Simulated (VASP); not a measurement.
# GaP (P6_3mc) in VASP: equation of state

How stiff is GaP in PBEsol, and what volume does it want? The cell is scaled to several volumes.

Program: VASP 6.6.1. These are calculated values, not measurements. Logs are shortened: lines on timing, memory, paths and dates and some standing lists are left out, and cuts for length are marked.

### 1 The crystal as given

It takes space group P6_3mc (No. 186, hexagonal). The conventional cell has a = 3.842 Å, b = 3.842 Å, c = 6.333 Å, α = 90.00°, β = 90.00°, γ = 120.00°. Ga (site symmetry 3m) is surrounded by 4 P at 2.36 to 2.37 Å. P (site symmetry 3m) has 4 Ga at 2.36 to 2.37 Å as nearest neighbours.

Measurements of this composition are mostly on another form, of space group No. 216.

### 2 Equation of state, PBEsol, 19.02 Å³/atom (volume scaled by 0.94)

File INCAR:

```
PREC = Accurate
ENCUT = 520
EDIFF = 1E-7
ISMEAR = -1
SIGMA = 0.05
LREAL = F
LASPH = T
NELM = 60
ALGO = Normal
ISIF = 2
LWAVE = F
LCHARG = F
GGA = PS
NBANDS = 26
```

File KPOINTS:

```
regular mesh
0
Gamma
  8 8 4
```

File POSCAR:

```
GaP
1.0
    3.7632944529      0.0000000000      0.0000000000
   -1.8816472265      3.2591085982      0.0000000000
    0.0000000000      0.0000000000      6.2036529297
Ga P
2 2
Direct
    0.3333333333      0.6666666667      0.0000544900
    0.6666666667      0.3333333333      0.5000544900
    0.3333333333      0.6666666667      0.3739455100
    0.6666666667      0.3333333333      0.8739455100
```

Potentials or basis: VASP PAW PBE potentials, release 64 (Ga_d, P).

Run with:

```console
$ cat potpaw_PBE.64/Ga_d/POTCAR potpaw_PBE.64/P/POTCAR > POTCAR
$ mpirun -np 1 vasp_std > vasp.out
```

OUTCAR:

```text
PREC = Accurate
   ENCUT = 520
   EDIFF = 1E-7
   ISMEAR = -1
   LREAL = F
   LASPH = T
   NELM = 60
   ISIF = 2
   GGA = PS

 Found     30 irreducible k-points:

 Following reciprocal coordinates:
            Coordinates               Weight
  0.000000  0.000000  0.000000      1.000000
  0.125000  0.000000  0.000000      6.000000
  0.250000  0.000000  0.000000      6.000000
  0.375000  0.000000  0.000000      6.000000
  0.500000  0.000000  0.000000      3.000000
  0.125000  0.125000  0.000000      6.000000
   k-points           NKPTS =     30   k-points in BZ     NKDIM =     30   number of bands    NBANDS=     26
   number of dos      NEDOS =    301   number of ions     NIONS =      4
   total plane-waves  NPLWV =  37632
   dimension x,y,z NGX =    28 NGY =   28 NGZ =   48
   dimension x,y,z NGXF=    56 NGYF=   56 NGZF=   96
   ions per type =               2   2
   NGX,Y,Z   is equivalent  to a cutoff of  12.37, 12.37, 12.86 a.u.
   NGXF,Y,Z  is equivalent  to a cutoff of  24.74, 24.74, 25.73 a.u.
 SYSTEM =  unknown system
   PREC   = accura    normal or accurate (medium, high low for compatibility)
   ISTART =      0    job   : 0-new  1-cont  2-samecut
   ICHARG =      2    charge: 1-file 2-atom 10-const
   ISPIN  =      1    spin polarized calculation?
   LNONCOLLINEAR =      F non collinear calculations
   LSORBIT =      F    spin-orbit coupling
   LASPH  =      T    aspherical Exc in radial PAW
   ENCUT  =  520.0 eV  38.22 Ry    6.18 a.u.   7.00  7.00 11.53*2*pi/ulx,y,z
   NELM   =     60;   NELMIN=  2; NELMDL= -5     # of ELM steps
   EDIFF  = 0.1E-06   stopping-criterion for ELM
   LREAL  =      F    real-space projection
   EDIFFG = 0.1E-05   stopping-criterion for IOM
   NSW    =      0    number of steps for IOM
   IBRION =     -1    ionic relax: 0-MD 1-quasi-New 2-CG
   NFREE  =      0    steps in history (QN), initial steepest desc. (CG)
   ISIF   =      2    stress and relaxation
   ISYM   =      2    0-nonsym 1-usesym 2-fastsym
   POTIM  = 0.5000    time-step for ionic-motion
   TEBEG  =    0.0;   TEEND  =   0.0 temperature during run
   PSTRESS=    0.0 pullay stress
   NELECT =      36.0000    total number of electrons
   NUPDOWN=      -1.0000    fix difference up-down
   EMIN   =  10.00;   EMAX   =-10.00  energy-range for DOS
   EFERMI =   0.00;   METHOD = LEGACY
   ISMEAR =    -1;   SIGMA  =   0.05  broadening in eV -4-tet -1-fermi 0-gaus
   EFERMI_NEDOS =   21; number of points for ismear=-14 and -15
   IALGO  =     38    algorithm
   IMIX   =      4    mixing-type and parameters
     AMIX     =   0.40;   BMIX     =  1.00
     AMIX_MAG =   1.60;   BMIX_MAG =  1.00
  volume/ion in A,a.u.               =      19.02       128.37
  Fermi-wavevector in a.u.,A,eV,Ry     =   1.275667  2.410662 22.141136  1.627328
  Thomas-Fermi vector in A             =   2.408367
   LORBIT       =      0    0 simple, 1 ext, 2 COOP (PROOUT), +10 PAW based schemes
   GGA     = PS    functional components
   LHFCALC =     F    Hartree Fock is set to
   AEXX    =    0.0000 exact exchange contribution
   IVDW    =     0    specifies the selected vdW correction
   LEPSILON=     F    determine dielectric tensor
   LRPA    =     F    only Hartree local field effects (RPA)
 non-spin polarized calculation
  energy-cutoff  :      520.00
  volume of cell :       76.09
 maximum number of plane-waves:      2067
 NGX is ok and might be reduce to    28
   NGX = 13   NGY = 13   NGZ = 23

 number of electron      36.0000013 magnetization

 Free energy of the ion-electron system (eV)
  ---------------------------------------------------
  ext. energy  EPLUGINS =         0.00000000
  ---------------------------------------------------
  free energy    TOTEN  =       -19.74600003 eV

  energy without entropy =      -19.74599996  energy(sigma->0) =      -19.74599999

 E-fermi :   5.9729     XC(G=0): -10.2997

 val. band max:        5.3353013422   @ k =   0.0000   0.0000   0.0000
 cond. band min:       6.6495666211   @ k =   0.5000   0.0000   0.0000
 fundamental gap:      1.3142652789
 Fermi energy:         5.9728602445

 k-point     1 :       0.0000    0.0000    0.0000
  band No.  band energies     occupation
      1      -9.5510      2.00000
      2      -9.4439      2.00000
      3      -9.4379      2.00000
      4      -9.4379      2.00000
      5      -9.4204      2.00000
      6      -9.4204      2.00000
[... 18 lines left out ...]
     25      10.8607      0.00000
     26      13.1975      0.00000

 k-point     2 :       0.1250    0.0000    0.0000
  band No.  band energies     occupation
      1      -9.5554      2.00000
      2      -9.4588      2.00000
      3      -9.4376      2.00000
      4      -9.4319      2.00000
      5      -9.4136      2.00000
      6      -9.4128      2.00000
[... 18 lines left out ...]
     25      11.5211      0.00000
     26      12.0624      0.00000

 k-point     3 :       0.2500    0.0000    0.0000
  band No.  band energies     occupation
      1      -9.5676      2.00000
      2      -9.5013      2.00000
      3      -9.4257      2.00000
      4      -9.4201      2.00000
      5      -9.3954      2.00000
      6      -9.3952      2.00000
[... 18 lines left out ...]
     25      12.7992      0.00000
     26      13.0034      0.00000

 k-point     4 :       0.3750    0.0000    0.0000
  band No.  band energies     occupation
      1      -9.5805      2.00000
      2      -9.5386      2.00000
      3      -9.4155      2.00000
      4      -9.4123      2.00000
      5      -9.3790      2.00000
      6      -9.3768      2.00000
[... 18 lines left out ...]
     25      13.2006      0.00000
     26      14.5870      0.00000

 k-point     5 :       0.5000    0.0000    0.0000
  band No.  band energies     occupation
      1      -9.5854      2.00000
      2      -9.5535      2.00000
      3      -9.4118      2.00000
      4      -9.4104      2.00000
      5      -9.3729      2.00000
      6      -9.3685      2.00000
[... 18 lines left out ...]
     25      13.4570      0.00000
     26      14.8582      0.00000

 k-point     6 :       0.1250    0.1250    0.0000
  band No.  band energies     occupation
      1      -9.5631      2.00000
      2      -9.4888      2.00000
      3      -9.4282      2.00000
      4      -9.4243      2.00000
      5      -9.4021      2.00000
      6      -9.4004      2.00000
[... 18 lines left out ...]
     25      11.5490      0.00000
     26      12.6362      0.00000

 [... further k-points ...]

------------------------ aborting loop because EDIFF is reached ----------------------------------------

  FORCE on cell =-STRESS in cart. coord.  units (eV):
  Direction    XX          YY          ZZ          XY          YZ          ZX
  --------------------------------------------------------------------------------------
  -------------------------------------------------------------------------------------
  Total        2.4372646      2.4372646      2.4608135     -0.0000000      0.0000000      0.0000000
  in kB       51.3214281     51.3214281     51.8172975     -0.0000000      0.0000000      0.0000000
  external PRESSURE =      51.4867179 kB  Pullay stress =       0.0000000 kB

 VOLUME and BASIS-vectors are now :
 -----------------------------------------------------------------------------
  energy-cutoff  :      520.00
  volume of cell :       76.09
      direct lattice vectors                 reciprocal lattice vectors
     3.763294453  0.000000000  0.000000000     0.265724623  0.153416183  0.000000000
    -1.881647226  3.259108598  0.000000000     0.000000000  0.306832365  0.000000000
     0.000000000  0.000000000  6.203652930     0.000000000  0.000000000  0.161195349

 POSITION                                       TOTAL-FORCE (eV/Angst)
 -----------------------------------------------------------------------------------
     -0.00000      2.17274      0.00034        -0.000000      0.000000      0.020301
      1.88165      1.08637      3.10216        -0.000000      0.000000      0.020301
     -0.00000      2.17274      2.31983         0.000000     -0.000000     -0.020301
      1.88165      1.08637      5.42165         0.000000     -0.000000     -0.020301
 -----------------------------------------------------------------------------------
    total drift:                               -0.000000      0.000000      0.000286

  FREE ENERGIE OF THE ION-ELECTRON SYSTEM (eV)
  ---------------------------------------------------
  free  energy   TOTEN  =       -19.7460000290 eV

  energy  without entropy=      -19.7459999591  energy(sigma->0) =      -19.74599999
```

It took 40 s on 1 thread of Intel Xeon 6975P-C (Granite Rapids), shared host; peak memory 0.2 GiB.

What came out:

| Quantity | Value |
| --- | --- |
| Free energy | -19.7460 eV |
| Pressure | 5.1 GPa |
| Largest force | 0.020 eV/Å |
| Band gap on the k mesh | 1.31 eV, indirect (least direct gap 1.43 eV) |

Caveat: the PAW data sets were made with another functional, which shifts forces and pressure a little.

### 3 Equation of state, PBEsol, 19.43 Å³/atom (volume scaled by 0.96)

INCAR is that of step 2.

KPOINTS is that of step 2.

File POSCAR:

```
GaP
1.0
    3.7897973998      0.0000000000      0.0000000000
   -1.8948986999      3.2820608234      0.0000000000
    0.0000000000      0.0000000000      6.2473420659
Ga P
2 2
Direct
    0.3333333333      0.6666666667      0.0000544900
    0.6666666667      0.3333333333      0.5000544900
    0.3333333333      0.6666666667      0.3739455100
    0.6666666667      0.3333333333      0.8739455100
```

Potentials or basis: VASP PAW PBE potentials, release 64 (Ga_d, P).

Run with:

```console
$ cat potpaw_PBE.64/Ga_d/POTCAR potpaw_PBE.64/P/POTCAR > POTCAR
$ mpirun -np 1 vasp_std > vasp.out
```

Wall time 34 s (1 thread of Intel Xeon 6975P-C (Granite Rapids), shared host); peak memory 0.2 GiB.

It converged, with:

| Quantity | Value |
| --- | --- |
| Free energy | -19.7874 eV |
| Pressure | 3.0 GPa |
| Largest force | 0.012 eV/Å |
| Band gap on the k mesh | 1.35 eV, indirect (least direct gap 1.38 eV) |

Caveat: the PAW data sets were made with another functional, which shifts forces and pressure a little.

### 4 Equation of state, PBEsol, 19.83 Å³/atom (volume scaled by 0.98)

INCAR is that of step 3.

KPOINTS is that of step 3.

File POSCAR:

```
GaP
1.0
    3.8159347595      0.0000000000      0.0000000000
   -1.9079673797      3.3046964409      0.0000000000
    0.0000000000      0.0000000000      6.2904285451
Ga P
2 2
Direct
    0.3333333333      0.6666666667      0.0000544900
    0.6666666667      0.3333333333      0.5000544900
    0.3333333333      0.6666666667      0.3739455100
    0.6666666667      0.3333333333      0.8739455100
```

Run with:

```console
$ cat potpaw_PBE.64/Ga_d/POTCAR potpaw_PBE.64/P/POTCAR > POTCAR
$ mpirun -np 1 vasp_std > vasp.out
```

Wall time 33 s (1 thread of Intel Xeon 6975P-C (Granite Rapids), shared host); peak memory 0.2 GiB.

It converged, with:

* Free energy: -19.8082 eV
* Pressure: 1.1 GPa
* Largest force: 0.004 eV/Å
* Band gap on the k mesh: 1.33 eV, direct

Caveat: the PAW data sets were made with another functional, which shifts forces and pressure a little.

### 5 Equation of state, PBEsol, 20.64 Å³/atom (volume scaled by 1.02)

INCAR is that of step 4.

KPOINTS is that of step 4.

File POSCAR:

```
GaP
1.0
    3.8671614730      0.0000000000      0.0000000000
   -1.9335807365      3.3490600762      0.0000000000
    0.0000000000      0.0000000000      6.3748739041
Ga P
2 2
Direct
    0.3333333333      0.6666666667      0.0000544900
    0.6666666667      0.3333333333      0.5000544900
    0.3333333333      0.6666666667      0.3739455100
    0.6666666667      0.3333333333      0.8739455100
```

Run with:

```console
$ cat potpaw_PBE.64/Ga_d/POTCAR potpaw_PBE.64/P/POTCAR > POTCAR
$ mpirun -np 1 vasp_std > vasp.out
```

It took 40 s on 1 thread of Intel Xeon 6975P-C (Granite Rapids), shared host; peak memory 0.21 GiB.

The run converged. Its results:

```yaml
Free_energy: -19.7964 eV
Pressure: -2.2 GPa
Largest_force: 0.009 eV/Å
Band_gap_on_the_k_mesh: 1.23 eV, direct
```

Caveat: the PAW data sets were made with another functional, which shifts forces and pressure a little.

### 6 Equation of state, PBEsol, 21.05 Å³/atom (volume scaled by 1.04)

INCAR is that of step 5.

KPOINTS is that of step 5.

File POSCAR:

```
GaP
1.0
    3.8922736148      0.0000000000      0.0000000000
   -1.9461368074      3.3708078289      0.0000000000
    0.0000000000      0.0000000000      6.4162703492
Ga P
2 2
Direct
    0.3333333333      0.6666666667      0.0000544900
    0.6666666667      0.3333333333      0.5000544900
    0.3333333333      0.6666666667      0.3739455100
    0.6666666667      0.3333333333      0.8739455100
```

Potentials or basis: VASP PAW PBE potentials, release 64 (Ga_d, P).

Run with:

```console
$ cat potpaw_PBE.64/Ga_d/POTCAR potpaw_PBE.64/P/POTCAR > POTCAR
$ mpirun -np 1 vasp_std > vasp.out
```

It took 36 s on 1 thread of Intel Xeon 6975P-C (Granite Rapids), shared host; peak memory 0.21 GiB.

Results (log left out):

```
Free energy            : -19.7674 eV
Pressure               : -3.6 GPa
Largest force          : 0.015 eV/Å
Band gap on the k mesh : 1.18 eV, direct
```

Caveat: the PAW data sets were made with another functional, which shifts forces and pressure a little.

[end of part 1 of 2]
